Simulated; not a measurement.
# Li3BrO: structure and electronic properties, part 2 of 3

This session takes Li3BrO and sets out to find the equilibrium cell, see whether it has a gap, which orbitals make up the states near it and how charge is shared, get the carriers' masses and compare with the cell as listed.

DFT PBE, scalar-relativistic, plane waves, PAW.

### Step 3. Relaxing cell and atoms

input.yaml reads:

```yaml
crystal:
  lattice:
    - [4.056, 0.0, 0.0]
    - [0.0, 4.056, 0.0]
    - [0.0, 0.0, 4.056]
  atoms:
    - { symbol: Li, position: [0.5, 0.0, 0.0] }
    - { symbol: Li, position: [0.0, 0.5, 0.0] }
    - { symbol: Li, position: [0.0, 0.0, 0.5] }
    - { symbol: Br, position: [0.5, 0.5, 0.5] }
    - { symbol: O, position: [0.0, 0.0, 0.0] }
basis:
  ecutwfc: 420
kpoints:
  mp_grid: { grid: [6, 6, 6] }
hamiltonian:
  xc: pbe
scf:
  occupations: { method: gaussian, width: 0.02 }
output:
  forces: true
  stress: true
  eigenvalues: true
  write_density: true
  write_potential: true
  elf: true
  volumetric_format: npy
relax:
  adjacent_minimum: "off"
  f_tol: 0.005
  max_steps: 80
  cell: { stress_tol: 0.05 }
```

Run with:

```console
$ dft run input.yaml --threads 1 --pin off --max-ram 2560MiB --backend cpu --events-out ev --progress --plain --runs-dir out
```

Log:

```text
Warning: RAYON_NUM_THREADS=1 ignored (pool sized by the plan → 1); use --threads N
Engine: dft, aarch64-unknown-linux-gnu
Pseudopotentials: kind: paw
Pseudopotential: Li, paw, valence charge 3, recommended cutoff 420 eV (normal), Li.paw
Pseudopotential: Br, paw, valence charge 7, recommended cutoff 420 eV (normal), Br.paw
Pseudopotential: O, paw, valence charge 6, recommended cutoff 420 eV (normal), O.paw
Functional definition: PBE
  parameter kappa = 0.804
  parameter beta = 0.06672455060314922
  exchange = pbe_x(kappa = kappa, mu = beta*pi^2/3)
  correlation = pbe_c(beta = beta)
Crystal: 5 atoms, lattice volume = 66.726 Å³
Basis set: ecut = 420 eV, 1309 PW (Γ), exchange–correlation on 60×60×60 points (8 copies of the dense FFT grid, shifted against one another)
Bands: 16, of which v1, the nominal top of the filled ones, is band 11 counted from 1 (10 counted from 0)
Symmetry: 48 space group operations
Space group: Pm-3m (ITA 221), of the structure as read, at distance tolerance 4.1e-5 Å
k-points: 20 of 216
Non-local potential: Li, projectors of the file, l = 0: 3, l = 1: 2, l = 2: 1
Non-local potential: Br, projectors of the file, l = 0: 2, l = 1: 2, l = 2: 2
Non-local potential: O, projectors of the file, l = 0: 2, l = 1: 2, l = 2: 1
PAW form: soft (Blöchl's): semilocal exchange-correlation on the pseudo side does not see the compensation charge
PAW one-centre angular grid: Li, 110 points (default); XC on 64 Gauss nodes
PAW one-centre angular grid: Br, 110 points (default); XC on 64 Gauss nodes
PAW one-centre angular grid: O, 110 points (default); XC on 64 Gauss nodes
Initial density: superposition of atomic densities (neutral atoms: chi_scale 0, normalization atom), corrected by the library's trained network
Initial wavefunctions: pseudopotential atomic-orbital guess
Functional: x = pbe(κ = 0.804, μ = 0.2195149727645171), c = pbe(β = 0.06672455060314922)
SCF iter   1: F=—  HF=-3970.665762 eV  |F-HF|=—  |Δ(HF+E_count)|=         —  Δρ=9.94e-4  dr2=9.23e-4  ethr=1.77e-3  ⟨swp⟩=7.2  Hψ=1765  notcnv=0
preconditioner: auto → Resta (q_TF=auto, 2.268 Å⁻¹)  ε∞=3.2  [insulator: Δε(μ)=4.077 eV  Ē_g=12.232 eV  σ=0.020 eV  W_gap=1.00  n_scr=18 (ndim 8)  ℏωp=18.2 eV  f_vac=0.000  D(μ)=0.00/eV (n_scr^D=0)  ε∞_Penn≈3.2]
SCF iter   2: F=—  HF=-3970.665696 eV  |F-HF|=—  |Δ(HF+E_count)|=   6.53e-5  Δρ=2.93e-4  dr2=3.55e-5  ethr=4.19e-6  ⟨swp⟩=2.0  Hψ=678  notcnv=0  defer=16
SCF iter   3: F=—  HF=-3970.665669 eV  |F-HF|=—  |Δ(HF+E_count)|=   2.75e-5  Δρ=1.67e-4  dr2=7.37e-6  ethr=1.61e-7  ⟨swp⟩=2.0  Hψ=463  notcnv=0  defer=16
SCF iter   4: F=—  HF=-3970.665695 eV  |F-HF|=—  |Δ(HF+E_count)|=   2.57e-5  Δρ=8.18e-5  dr2=3.27e-6  ethr=3.35e-8  ⟨swp⟩=2.0  Hψ=458  notcnv=0  defer=16
SCF iter   5: F=—  HF=-3970.665702 eV  |F-HF|=—  |Δ(HF+E_count)|=   7.29e-6  Δρ=3.53e-5  dr2=6.00e-7  ethr=1.49e-8  ⟨swp⟩=2.0  Hψ=418  notcnv=0  defer=16
SCF iter   6: F=-3970.665704 eV  HF=-3970.665703 eV  |F-HF|=6.57e-8  |Δ(HF+E_count)|=   1.67e-6  Δρ=7.78e-6  dr2=3.05e-8  ethr=4.55e-10  ⟨swp⟩=10.6  Hψ=2195  notcnv=0
SCF 1 converged in 6 iterations: F = -3970.665704 eV  dr2 = 3.05e-8
relax step   1: F+E_penalty+E_count = -3970.66570353 eV  Δ(F+E_penalty+E_count) = +0.000e0 eV  max|allowed force component| = 8.437e-29 eV/Å  Δτ_max = 0.0000 Å  P = -2.274 GPa  Ω = 66.726 Å³  (6 SCF iters, dr2 threshold 1.00e-7 eV, accepted)
Crystal: 5 atoms, lattice volume = 64.608 Å³
Basis set: ecut = 420 eV, 1237 PW (Γ), exchange–correlation on 60×60×60 points (8 copies of the dense FFT grid, shifted against one another)
Initial density: handed on by an earlier stage of this run
Initial wavefunctions: those handed on with the density
iter 1 solved again at ethr=4.37e-5 eV; its pass at ethr=3.10e-3 eV (dr2=9.62e-3 eV) is discarded
SCF iter   1: F=—  HF=-3970.692040 eV  |F-HF|=—  |Δ(HF+E_count)|=         —  Δρ=3.11e-3  dr2=9.70e-3  ethr=4.37e-5  ⟨swp⟩=1.7  Hψ=2134  notcnv=0
preconditioner: auto → Resta (q_TF=auto, 2.280 Å⁻¹)  ε∞=3.2  [insulator: Δε(μ)=4.352 eV  Ē_g=12.410 eV  σ=0.020 eV  W_gap=1.00  n_scr=18 (ndim 8)  ℏωp=18.5 eV  f_vac=0.000  D(μ)=0.00/eV (n_scr^D=0)  ε∞_Penn≈3.2]
SCF iter   2: F=—  HF=-3970.689629 eV  |F-HF|=—  |Δ(HF+E_count)|=   2.41e-3  Δρ=1.82e-3  dr2=1.53e-3  ethr=4.37e-5  ⟨swp⟩=2.0  Hψ=555  notcnv=0
SCF iter   3: F=—  HF=-3970.689254 eV  |F-HF|=—  |Δ(HF+E_count)|=   3.75e-4  Δρ=5.07e-4  dr2=3.83e-4  ethr=6.96e-6  ⟨swp⟩=2.0  Hψ=517  notcnv=0
SCF iter   4: F=—  HF=-3970.689010 eV  |F-HF|=—  |Δ(HF+E_count)|=   2.44e-4  Δρ=1.73e-4  dr2=3.11e-5  ethr=1.74e-6  ⟨swp⟩=2.2  Hψ=392  notcnv=0
SCF iter   5: F=—  HF=-3970.689005 eV  |F-HF|=—  |Δ(HF+E_count)|=   4.39e-6  Δρ=3.13e-5  dr2=6.46e-7  ethr=1.41e-7  ⟨swp⟩=2.4  Hψ=458  notcnv=0
SCF iter   6: F=-3970.689006 eV  HF=-3970.689006 eV  |F-HF|=9.69e-9  |Δ(HF+E_count)|=   4.47e-7  Δρ=3.22e-6  dr2=6.25e-9  ethr=2.27e-9  ⟨swp⟩=10.5  Hψ=2360  notcnv=0
SCF 2 converged in 6 iterations: F = -3970.689006 eV  dr2 = 6.25e-9
relax step   2: F+E_penalty+E_count = -3970.68900590 eV  Δ(F+E_penalty+E_count) = -2.330e-2 eV  max|allowed force component| = 3.326e-30 eV/Å  Δτ_max = 0.0000 Å  P = -0.850 GPa  Ω = 64.608 Å³  energy of the carried Pulay correction = +2.412e-3 eV  (6 SCF iters, dr2 threshold 5.00e-7 eV, accepted)
Crystal: 5 atoms, lattice volume = 63.407 Å³
iter 1 solved again at ethr=1.52e-5 eV; its pass at ethr=3.10e-3 eV (dr2=3.35e-3 eV) is discarded
SCF iter   1: F=—  HF=-3970.694529 eV  |F-HF|=—  |Δ(HF+E_count)|=         —  Δρ=1.88e-3  dr2=3.43e-3  ethr=1.52e-5  ⟨swp⟩=1.1  Hψ=1981  notcnv=0
preconditioner: auto → Resta (q_TF=auto, 2.287 Å⁻¹)  ε∞=3.2  [insulator: Δε(μ)=4.440 eV  Ē_g=12.497 eV  σ=0.020 eV  W_gap=1.00  n_scr=18 (ndim 8)  ℏωp=18.7 eV  f_vac=0.000  D(μ)=0.00/eV (n_scr^D=0)  ε∞_Penn≈3.2]
SCF iter   2: F=—  HF=-3970.693683 eV  |F-HF|=—  |Δ(HF+E_count)|=   8.46e-4  Δρ=1.08e-3  dr2=5.22e-4  ethr=1.52e-5  ⟨swp⟩=2.0  Hψ=571  notcnv=0
SCF iter   3: F=—  HF=-3970.693554 eV  |F-HF|=—  |Δ(HF+E_count)|=   1.29e-4  Δρ=3.02e-4  dr2=1.30e-4  ethr=2.37e-6  ⟨swp⟩=2.0  Hψ=460  notcnv=0
SCF iter   4: F=—  HF=-3970.693413 eV  |F-HF|=—  |Δ(HF+E_count)|=   1.41e-4  Δρ=9.89e-5  dr2=9.85e-6  ethr=5.89e-7  ⟨swp⟩=2.5  Hψ=416  notcnv=0
SCF iter   5: F=-3970.693412 eV  HF=-3970.693412 eV  |F-HF|=1.16e-7  |Δ(HF+E_count)|=   1.23e-6  Δρ=1.79e-5  dr2=2.00e-7  ethr=2.27e-9  ⟨swp⟩=8.6  Hψ=2472  notcnv=0
SCF 3 converged in 5 iterations: F = -3970.693412 eV  dr2 = 2.00e-7
relax step   3: F+E_penalty+E_count = -3970.69341212 eV  Δ(F+E_penalty+E_count) = -4.406e-3 eV  max|allowed force component| = 2.388e-30 eV/Å  Δτ_max = 0.0000 Å  P = +0.062 GPa  Ω = 63.407 Å³  energy of the carried Pulay correction = +3.815e-3 eV  (5 SCF iters, dr2 threshold 5.00e-7 eV, accepted)
Crystal: 5 atoms, lattice volume = 63.488 Å³
iter 1 solved again at ethr=8.50e-8 eV; its pass at ethr=3.10e-3 eV (dr2=1.87e-5 eV) is discarded
SCF iter   1: F=—  HF=-3970.693434 eV  |F-HF|=—  |Δ(HF+E_count)|=         —  Δρ=1.45e-4  dr2=1.79e-5  ethr=8.50e-8  ⟨swp⟩=2.0  Hψ=1820  notcnv=0
preconditioner: auto → Resta (q_TF=auto, 2.287 Å⁻¹)  ε∞=3.2  [insulator: Δε(μ)=4.384 eV  Ē_g=12.476 eV  σ=0.020 eV  W_gap=1.00  n_scr=18 (ndim 8)  ℏωp=18.6 eV  f_vac=0.000  D(μ)=0.00/eV (n_scr^D=0)  ε∞_Penn≈3.2]
SCF iter   2: F=—  HF=-3970.693335 eV  |F-HF|=—  |Δ(HF+E_count)|=   9.84e-5  Δρ=8.41e-5  dr2=2.89e-6  ethr=8.12e-8  ⟨swp⟩=2.0  Hψ=480  notcnv=0
SCF iter   3: F=—  HF=-3970.693332 eV  |F-HF|=—  |Δ(HF+E_count)|=   2.77e-6  Δρ=2.06e-5  dr2=4.75e-7  ethr=1.31e-8  ⟨swp⟩=2.0  Hψ=440  notcnv=0
SCF iter   4: F=—  HF=-3970.693332 eV  |F-HF|=—  |Δ(HF+E_count)|=   2.28e-7  Δρ=4.47e-6  dr2=2.14e-8  ethr=2.16e-9  ⟨swp⟩=2.2  Hψ=426  notcnv=0
SCF iter   5: F=-3970.693332 eV  HF=-3970.693332 eV  |F-HF|=8.69e-11  |Δ(HF+E_count)|=   4.45e-9  Δρ=1.21e-6  dr2=7.90e-10  ethr=4.43e-11  ⟨swp⟩=7.8  Hψ=1575  notcnv=0
SCF 4 converged in 5 iterations: F = -3970.693332 eV  dr2 = 7.90e-10
relax step   4: F+E_penalty+E_count = -3970.69333213 eV  Δ(F+E_penalty+E_count) = +7.998e-5 eV  max|allowed force component| = 9.401e-31 eV/Å  Δτ_max = 0.0000 Å  P = -0.002 GPa  Ω = 63.488 Å³  energy of the carried Pulay correction = +3.719e-3 eV  (5 SCF iters, dr2 threshold 9.76e-9 eV, accepted)
Basis set: ecut = 420 eV, 1237 PW (Γ), exchange–correlation on 54×54×54 points (8 copies of the dense FFT grid, shifted against one another)
Initial wavefunctions: pseudopotential atomic-orbital guess (no wavefunctions were taken with the density)
iter 1 solved again at ethr=8.27e-7 eV; its pass at ethr=3.10e-3 eV (dr2=1.82e-4 eV) is discarded
SCF iter   1: F=—  HF=-3970.690528 eV  |F-HF|=—  |Δ(HF+E_count)|=         —  Δρ=2.14e-4  dr2=4.76e-6  ethr=8.27e-7  ⟨swp⟩=3.1  Hψ=2596  notcnv=0
preconditioner: auto → Resta (q_TF=auto, 2.287 Å⁻¹)  ε∞=3.2  [insulator: Δε(μ)=4.387 eV  Ē_g=12.477 eV  σ=0.020 eV  W_gap=1.00  n_scr=18 (ndim 8)  ℏωp=18.6 eV  f_vac=0.000  D(μ)=0.00/eV (n_scr^D=0)  ε∞_Penn≈3.2]
SCF iter   2: F=—  HF=-3970.690336 eV  |F-HF|=—  |Δ(HF+E_count)|=   1.92e-4  Δρ=1.06e-4  dr2=2.51e-6  ethr=2.16e-8  ⟨swp⟩=2.0  Hψ=540  notcnv=0
SCF iter   3: F=—  HF=-3970.690338 eV  |F-HF|=—  |Δ(HF+E_count)|=   1.82e-6  Δρ=5.47e-5  dr2=2.46e-7  ethr=1.14e-8  ⟨swp⟩=2.0  Hψ=410  notcnv=0
SCF iter   4: F=—  HF=-3970.690338 eV  |F-HF|=—  |Δ(HF+E_count)|=   7.14e-7  Δρ=5.59e-6  dr2=7.77e-9  ethr=1.12e-9  ⟨swp⟩=2.0  Hψ=480  notcnv=0
SCF iter   5: F=—  HF=-3970.690338 eV  |F-HF|=—  |Δ(HF+E_count)|=   6.45e-9  Δρ=1.18e-6  dr2=3.93e-10  ethr=3.53e-11  ⟨swp⟩=2.1  Hψ=480  notcnv=0
SCF iter   6: F=-3970.690338 eV  HF=-3970.690338 eV  |F-HF|=2.27e-12  |Δ(HF+E_count)|=  5.91e-10  Δρ=1.44e-7  dr2=7.84e-12  ethr=1.00e-12  ⟨swp⟩=6.8  Hψ=1447  notcnv=0
SCF 5 converged in 6 iterations: F = -3970.690338 eV  dr2 = 7.84e-12
relax step   5: F+E_penalty+E_count = -3970.69033826 eV  Δ(F+E_penalty+E_count) = +2.994e-3 eV  max|allowed force component| = 1.150e-30 eV/Å  Δτ_max = 0.0000 Å  P = -0.082 GPa  Ω = 63.488 Å³  stress off target by 8.19e-2 GPa  SCF on the basis re-selected at this cell (its energy is not comparable with the rows above)  (6 SCF iters)
basis re-selected at this cell: Δ(F+E_penalty+E_count) = +2.994e-3 eV, ΔP = -0.080 GPa vs the last step (what re-selecting the basis moved, of the pressure what is left beyond the Pulay correction that the steps carried, after the strain that the cell walked since its last selection, with what the two solves' SCF thresholds leave and, on support functions, any second-order correction that the steps lacked; it is no measure of the basis error at this ecutwfc). The dense FFT grid was sized anew with the basis: this SCF ran on 27×27×27 points, the steps before it on 30×30×30, so part of this shift can come from that change (see relax.cell in the input reference). This SCF's stress stands 8.19e-2 GPa from its target on what of the cell is left free (relax.cell.stress_tol is 5.00e-2 GPa) and its largest allowed force component is 1.15e-30 eV/Å (relax.f_tol is 5.00e-3 eV/Å): not within both, so this SCF does not close the relaxation
Crystal: 5 atoms, lattice volume = 63.385 Å³
iter 1 solved again at ethr=1.19e-7 eV; its pass at ethr=3.10e-3 eV (dr2=2.61e-5 eV) is discarded
SCF iter   1: F=—  HF=-3970.690695 eV  |F-HF|=—  |Δ(HF+E_count)|=         —  Δρ=1.57e-4  dr2=2.48e-5  ethr=1.19e-7  ⟨swp⟩=2.0  Hψ=1826  notcnv=0
preconditioner: auto → Resta (q_TF=auto, 2.287 Å⁻¹)  ε∞=3.2  [insulator: Δε(μ)=4.402 eV  Ē_g=12.487 eV  σ=0.020 eV  W_gap=1.00  n_scr=18 (ndim 8)  ℏωp=18.7 eV  f_vac=0.000  D(μ)=0.00/eV (n_scr^D=0)  ε∞_Penn≈3.2]
SCF iter   2: F=—  HF=-3970.690487 eV  |F-HF|=—  |Δ(HF+E_count)|=   2.07e-4  Δρ=7.95e-5  dr2=2.96e-6  ethr=1.13e-7  ⟨swp⟩=2.2  Hψ=540  notcnv=0
SCF iter   3: F=—  HF=-3970.690488 eV  |F-HF|=—  |Δ(HF+E_count)|=   1.01e-6  Δρ=2.45e-5  dr2=8.72e-7  ethr=1.34e-8  ⟨swp⟩=2.0  Hψ=445  notcnv=0
SCF iter   4: F=—  HF=-3970.690488 eV  |F-HF|=—  |Δ(HF+E_count)|=   2.69e-7  Δρ=1.18e-5  dr2=1.30e-7  ethr=3.96e-9  ⟨swp⟩=1.4  Hψ=333  notcnv=0
SCF iter   5: F=-3970.690488 eV  HF=-3970.690488 eV  |F-HF|=3.20e-10  |Δ(HF+E_count)|=   3.45e-8  Δρ=2.65e-6  dr2=4.36e-9  ethr=7.62e-11  ⟨swp⟩=6.2  Hψ=1876  notcnv=0
SCF 6 converged in 5 iterations: F = -3970.690488 eV  dr2 = 4.36e-9
relax step   6: F+E_penalty+E_count = -3970.69048789 eV  Δ(F+E_penalty+E_count) = -1.496e-4 eV  max|allowed force component| = 8.083e-31 eV/Å  Δτ_max = 0.0000 Å  P = -0.001 GPa  Ω = 63.385 Å³  energy of the carried Pulay correction = +1.231e-4 eV  (5 SCF iters, dr2 threshold 1.68e-8 eV, accepted)
iter 1 solved again at ethr=8.43e-7 eV; its pass at ethr=3.10e-3 eV (dr2=1.86e-4 eV) is discarded
SCF iter   1: F=—  HF=-3970.690686 eV  |F-HF|=—  |Δ(HF+E_count)|=         —  Δρ=1.80e-5  dr2=1.13e-7  ethr=8.43e-7  ⟨swp⟩=3.1  Hψ=2587  notcnv=0
eigensolver tolerance schedule: the retry pair's looser diagonalisation over-reported the residual by 1641.97 of it (diagonalisation noise at 0.81 of the residual, at the tolerance the schedule requests for it); recorded, not acted on — ethr = c·dr2/N_el stays at c = 1.0e-1
preconditioner: auto → Resta (q_TF=auto, 2.287 Å⁻¹)  ε∞=3.2  [insulator: Δε(μ)=4.398 eV  Ē_g=12.486 eV  σ=0.020 eV  W_gap=1.00  n_scr=18 (ndim 8)  ℏωp=18.7 eV  f_vac=0.000  D(μ)=0.00/eV (n_scr^D=0)  ε∞_Penn≈3.2]
SCF iter   2: F=—  HF=-3970.690488 eV  |F-HF|=—  |Δ(HF+E_count)|=   1.98e-4  Δρ=1.67e-5  dr2=1.36e-7  ethr=5.13e-10  ⟨swp⟩=3.2  Hψ=747  notcnv=0
SCF iter   3: F=—  HF=-3970.690488 eV  |F-HF|=—  |Δ(HF+E_count)|=   2.40e-8  Δρ=5.94e-6  dr2=1.42e-8  ethr=5.13e-10  ⟨swp⟩=2.0  Hψ=384  notcnv=0
SCF iter   4: F=—  HF=-3970.690488 eV  |F-HF|=—  |Δ(HF+E_count)|=   1.31e-9  Δρ=3.15e-6  dr2=3.51e-9  ethr=6.47e-11  ⟨swp⟩=2.0  Hψ=378  notcnv=0
SCF iter   5: F=-3970.690488 eV  HF=-3970.690488 eV  |F-HF|=5.00e-12  |Δ(HF+E_count)|=   2.40e-9  Δρ=2.82e-7  dr2=3.16e-11  ethr=1.00e-12  ⟨swp⟩=5.3  Hψ=1711  notcnv=0
SCF 7 converged in 5 iterations: F = -3970.690488 eV  dr2 = 3.16e-11
relax step   7: F+E_penalty+E_count = -3970.69048789 eV  Δ(F+E_penalty+E_count) = -8.695e-10 eV  max|allowed force component| = 6.976e-31 eV/Å  Δτ_max = 0.0000 Å  P = -0.002 GPa  Ω = 63.385 Å³  stress off target by 2.30e-3 GPa  SCF on the basis re-selected at this cell (its energy is not comparable with the rows above)  (5 SCF iters)
basis re-selected at this cell: Δ(F+E_penalty+E_count) = -8.695e-10 eV, ΔP = -0.002 GPa vs the last step (what re-selecting the basis moved, of the pressure what is left beyond the Pulay correction that the steps carried, after the strain that the cell walked since its last selection, with what the two solves' SCF thresholds leave and, on support functions, any second-order correction that the steps lacked; it is no measure of the basis error at this ecutwfc). This SCF's stress stands 2.30e-3 GPa from its target on what of the cell is left free (relax.cell.stress_tol is 5.00e-2 GPa) and its largest allowed force component is 6.98e-31 eV/Å (relax.f_tol is 5.00e-3 eV/Å): within both
SCF converged after 5 iterations
Free energy (F): -3970.690488 eV
Harris-Foulkes:  -3970.690488 eV  (|F-HF|=5.00e-12)
Internal energy: -3970.690488 eV  (E = F + TS)
E sigma→0 (E₀):  -3970.690488 eV
Fermi energy:    5.842001 eV
--- Per-component energies (eV) ---
  E_band       = -264.209915
  E_kinetic    = 377.446530
  E_local      = -912.704407  (includes V_loc(G=0)·N_el)
  E_nonlocal   = 19.043086
  E_hartree    = 290.205254
  E_xc         = -373.522515
  E_vxc        = -243.194512  (∫ρ·V_xc dr)
  E_paw        = -2467.643599  (= ΣΔE_a)
  E_vpaw       = -85.213715  (= ΣTr[D̂ρ^β])
  E_aug_tail   = 0.002500  (compensation charges beyond the density's cutoff)
  E_ewald      = -903.517336
  E_smearing   = -0.000000  (= −TS)
  E_closure    = 0.000000  (closes the sum)
  Σ components = -3970.690488   (vs F -3970.690488, Δ=0.00e0)
--- Forces (eV/Å), atoms counted from 1 ---
  atom   1  Li    -0.00000000     0.00000000     0.00000000
  atom   2  Li    -0.00000000    -0.00000000    -0.00000000
  atom   3  Li    -0.00000000    -0.00000000    -0.00000000
  atom   4  Br    -0.00000000     0.00000000    -0.00000000
  atom   5  O      0.00000000    -0.00000000     0.00000000
  max |Σ_I F_I| component: 1.19e-30 eV/Å
--- Stress (GPa, compression-positive) ---
       -0.002295       0.000000       0.000000
        0.000000      -0.002295       0.000000
        0.000000       0.000000      -0.002295
  P = ⅓ Tr σ = -0.0023 GPa (-0.023 kbar)
--- Band table (eV; the first three rows and the last of 20) ---
  k-point 0: bands = ["-40.1889", "-40.1372", "-40.1372", "-11.5400", "-10.6499", "0.7286", "0.7286", "0.7286", "3.2371", "3.2371", "3.2371", "8.0408", "9.8079", "9.8079", "15.0445", "15.0445"]
  k-point 1: bands = ["-40.1858", "-40.1401", "-40.1371", "-11.4880", "-10.7013", "0.5621", "0.8640", "0.8640", "2.9844", "3.1090", "3.1090", "8.5175", "9.6887", "10.5646", "13.3442", "13.3442"]
  k-point 2: bands = ["-40.1777", "-40.1477", "-40.1370", "-11.3573", "-10.8298", "0.2065", "1.2134", "1.2134", "2.6856", "2.7661", "2.7661", "9.2849", "9.4711", "12.2110", "12.2110", "12.4113"]
  k-point 19: bands = ["-40.1532", "-40.1532", "-40.1532", "-11.3595", "-10.6231", "0.0005", "0.0005", "0.0005", "2.7874", "2.7874", "2.7874", "11.6175", "11.6175", "11.6175", "12.8548", "12.8548"]
--- Relaxed structure (5 steps of the walk, 5 accepted, 2 SCFs on fresh bases) ---
  F+E_penalty+E_count = -3970.69048789 eV   max|allowed force component| = 6.976e-31 eV/Å   (the final SCF, on the basis selected at the relaxed cell)
  cell:  # Å, volume = 63.3854 Å³
    - [3.987155078734602, 1.4003115637315527e-33, -2.567906592516314e-34]
    - [1.4003115637315527e-33, 3.9871550787346024, -9.62964972193618e-35]
    - [-1.2839532962581572e-34, -9.62964972193618e-35, 3.9871550787346024]
  atoms:
    - { symbol: Li, position: [0.5, -2.785697486950152e-34, -8.863582913025893e-35] }
    - { symbol: Li, position: [9.496695978239601e-35, 0.5, -5.698017586947291e-35] }
    - { symbol: Li, position: [6.33113065215551e-35, 4.178546230425418e-34, 0.5] }
    - { symbol: Br, position: [0.5, 0.5, 0.5] }
    - { symbol: O, position: [-6.96424371737118e-34, 3.228876632601526e-34, -1.5194713565189628e-34] }
```

It took 23 s on 1 thread of Arm Neoverse N1, shared host; peak memory 0.32 GiB.

Relaxation path:

```csv
step,energy from step 1 (eV/cell),largest force component (eV/Å),pressure (GPa),volume (Å³)
1,0.0000,0.0000,-2.27,66.73
2,-0.0233,0.0000,-0.85,64.61
3,-0.0277,0.0000,0.06,63.41
4,-0.0276,0.0000,0.00,63.49
5,-0.0246,0.0000,-0.08,63.49
6,-0.0248,0.0000,0.00,63.39
7,-0.0248,0.0000,0.00,63.39
```

Step 1 is the start. Steps 5, 7 each repeat the geometry before them on a plane-wave basis chosen anew, so the energy can jump there without any move.

|  | before | after | change |
| --- | --- | --- | --- |
| a (Å) | 4.056 | 3.987 | -1.7 % |
| b (Å) | 4.056 | 3.987 | -1.7 % |
| c (Å) | 4.056 | 3.987 | -1.7 % |
| volume (Å³/atom) | 13.35 | 12.68 | -5.0 % |
| shortest distance (Å) | 2.028 | 1.994 | -1.7 % |
| space group (0.01 Å) | Pm-3m | Pm-3m | same |

The run keeps the 48 symmetry operations of the start, so it could not have lowered the symmetry.

Density in a lattice plane of the grid's cell (edges 3.99 and 3.99 Å, at 0.000 of the third edge), which holds Li and O.

Values in e/Å³, 12 rows by 12 columns:
```
5.22 3.35 1.06 0.29 0.18 1.54 3.95 1.54 0.18 0.29 1.06 3.35
1.57 1.06 0.46 0.17 0.09 0.11 0.24 0.11 0.09 0.17 0.46 1.06
0.36 0.29 0.17 0.09 0.05 0.04 0.04 0.04 0.05 0.09 0.17 0.29
0.33 0.18 0.09 0.05 0.04 0.04 0.04 0.04 0.04 0.05 0.09 0.18
3.96 1.54 0.11 0.04 0.04 0.04 0.05 0.04 0.04 0.04 0.11 1.54
9.46 3.95 0.24 0.04 0.04 0.05 0.05 0.05 0.04 0.04 0.24 3.95
3.96 1.54 0.11 0.04 0.04 0.04 0.05 0.04 0.04 0.04 0.11 1.54
0.33 0.18 0.09 0.05 0.04 0.04 0.04 0.04 0.04 0.05 0.09 0.18
0.36 0.29 0.17 0.09 0.05 0.04 0.04 0.04 0.05 0.09 0.17 0.29
1.57 1.06 0.46 0.17 0.09 0.11 0.24 0.11 0.09 0.17 0.46 1.06
5.22 3.35 1.06 0.29 0.18 1.54 3.95 1.54 0.18 0.29 1.06 3.35
7.59 5.22 1.57 0.36 0.33 3.96 9.46 3.96 0.33 0.36 1.57 5.22
```
Columns run along the first of these edges and rows up along the second, over one cell in 12 and 12 even steps from the bottom left corner. Atoms in the plane (fractional): Li at (0.50, 1.00), Li at (0.00, 0.50), O at (1.00, 1.00).

ELF in the same plane.

Ten even steps from '0' (0.00) to '9' (1.00):
```
457787520379997302578775
778877520148984102577887
888776520001210002567788
887765310000000001356778
555543210000000001234555
111111100000000000111111
000000000000000000000000
663100000000000000000136
998400000000000000000489
999610000000000000001699
998400000000000000000489
663100000000000000000136
000000000000000000000000
111111100000000000111111
555543210000000001234555
887765310000000001356778
888776520001210002567788
778877520148984102577887
457787520379997302578775
236787510379997301578763
```
Columns run along the first of these edges and rows up along the second, over one cell in 24 and 20 even steps from the bottom left corner. Atoms in the plane (fractional): Li at (0.50, 1.00), Li at (0.00, 0.50), O at (1.00, 1.00).

Both are smooth fields of the valence electrons: close to the nuclei they are not physical.

Maxima of ELF outside the ion cores: 0.88 in the shell around Br, 0.9 Å from Br; 0.83 in the shell around O, 0.6 Å from O.

(Part 2 of 3 ends here.)
